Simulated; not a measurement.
**TiAl: a film clamped to a substrate**

Level of theory: DFT PBE, scalar-relativistic, plane waves, PAW. Cutoff 420 eV, Γ-centred 22×22×16 k-points, Gaussian smearing of 0.15 eV. No spin polarisation. Energies are free energies at this smearing, counted from the undisturbed cell; pressure is positive in compression.

Reference structure (relaxed at this level; it needn't be the usual structure):

```yaml
crystal:
  lattice:
    - [2.82209, 0.00000, 0.00000]
    - [0.00000, 2.82209, 0.00000]
    - [0.00000, 0.00000, 4.07677]
  atoms:
    - { symbol: Ti, position: [0.00000, 0.00000, 0.00000] }
    - { symbol: Al, position: [0.50000, 0.50000, 0.50000] }
```

The cell (2 atoms, V0 = 32.47 Å³) is strained by p along both x and y and by q along z, fractional coordinates fixed. τp = (1/V0) ∂E/∂p = (σxx + σyy)(1 + p)(1 + q) and τq = (1/V0) ∂E/∂q = σzz(1 + p)², with tension positive.

```
     p q  ΔE (meV/atom)  τp (GPa)  τq (GPa)
 0.000   0.000           0.00     -0.14      0.04
-0.050   0.000          73.33    -30.37     -9.64
 0.050   0.000          57.43     21.46      7.64
 0.000  -0.050          21.65     -9.89     -8.61
 0.000   0.050          20.50      7.41      7.79
```

Question: Get the second derivatives of the energy density.

Answer: Central differences give A = ∂τp/∂p = 518 GPa (C11 + C22 + 2 C12), C = ∂τq/∂q = 164 GPa (C33) and the cross term B = ∂τq/∂p = 173 GPa (C13 + C23); ∂τp/∂q = 173 GPa must equal B, and any difference shows higher-order terms. Steps this large leave an error of some per cent of A or C in all of these, which can swamp a small B. The ions are clamped.

Question: A film of this crystal grows with z along the normal on a substrate that imposes p. How does its thickness respond, and what does the misfit cost?

Answer: Count p and q from the stress-free cell. A free surface needs τq = 0, so q = −(B/C) p = -1.05 p. The energy density left is (A − B²/C) p²/2 = M p², with the biaxial modulus M = 168 GPa; a misfit of 1 % costs 1.70 meV/atom, against 2.63 meV/atom if the thickness were held.

In a metal these slopes depend on the k mesh and the smearing.

Changing its layer spacing relieves the film of about a third of the misfit energy: letting the thickness relax lowers the cost of a 1 % misfit from 2.63 to 1.70 meV/atom. The response q = -1.05 p falls well short of conserving volume, but is close to what would keep the Ti–Al distance between neighbouring layers constant. This suggests that the oblique Ti–Al contacts, with their mixed Ti d and Al p character, carry much of the coupling between in-plane and normal strain.

Compression costs more than equal extension along both strain paths, because overlap repulsion and electronic kinetic energy rise steeply as the atoms approach, while bonding weakens on stretching. The asymmetry is greater for p, which changes two cell edges at once. A compressed film should therefore depart from the harmonic misfit energy in the opposite sense to a stretched one. That A far exceeds C doesn't by itself show stiffer in-plane bonding, since A combines two axes and their coupling. The coherent strain energy alone sets no critical thickness, which also depends on the energy of misfit dislocations.

Cost: 13 of the runs behind this (PBE single point; inputs of 2 atoms) needed 11 to 28 s of wall time each (median 22 s), on 1 to 2 threads of Intel Xeon 6975P-C (Granite Rapids) or Intel Xeon at 2.5 GHz (Skylake/Cascade Lake). Launch command of the longest: `dft run input.yaml --threads 2 --pin off --max-ram 5120MiB --backend cpu --events-out ev --progress --plain --runs-dir out`. The hosts were shared with other jobs. The program was a development build.
